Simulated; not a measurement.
Ti₃Sn, DFT, r2SCAN, PAW with the program's default frozen-core files, scalar-relativistic, run on 1 thread of Intel(R) Xeon(R) Processor @ 2.50GHz (Skylake/Cascade Lake) on a shared host.

Structure from Materials Project entry mp-570691 (possibly hypothetical), not relaxed further.

Command: `dft run input.yaml --threads 1 --pin off --max-ram 4096MiB --backend cpu --events-out ev --progress --plain --runs-dir out`

```yaml
crystal:
  lattice:
    - [4.15692889, 0.0, 0.0]
    - [0.0, 4.15692889, 0.0]
    - [0.0, 0.0, 4.15692889]
  atoms:
    - { symbol: Ti, position: [0.5, 0.5, 0.0] }
    - { symbol: Ti, position: [0.5, 0.0, 0.5] }
    - { symbol: Ti, position: [0.0, 0.5, 0.5] }
    - { symbol: Sn, position: [0.0, 0.0, 0.0] }
kpoints:
  mp_grid: { grid: [8, 8, 8] }
  band_path:
    path:
      - [0.0, 0.0, 0.0]
      - [0.0, 0.5, 0.0]
      - [0.5, 0.5, 0.0]
      - [0.0, 0.0, 0.0]
      - [0.5, 0.5, 0.5]
      - [0.0, 0.5, 0.0]
      - [0.5, 0.5, 0.5]
      - [0.5, 0.5, 0.0]
    npoints: 5
scf:
  occupations: { method: fermi_dirac, width: 0.03 }
hamiltonian:
  xc: r2scan
  pseudopotentials: { kind: paw }
output:
  forces: true
  stress: true
  eigenvalues: true
  efg: { contact_densities: true }
```

(1) How large is the problem that the program sets up?

(2) About how long does it take, and how much memory does it use?

(3) And the same cell and mesh by full-potential LAPW, asked for forces, stress, eigenvalues and the same band path, on the same hardware?

Answers

(1) 35 irreducible k-points, 1839 plane waves at Γ, 30 bands.

(2) 30 s of wall time for 7 SCF iterations, with a peak of 0.59 GiB. Times on shared machines scatter by tens of per cent.

(3) 75 s, peak memory 0.62 GiB.
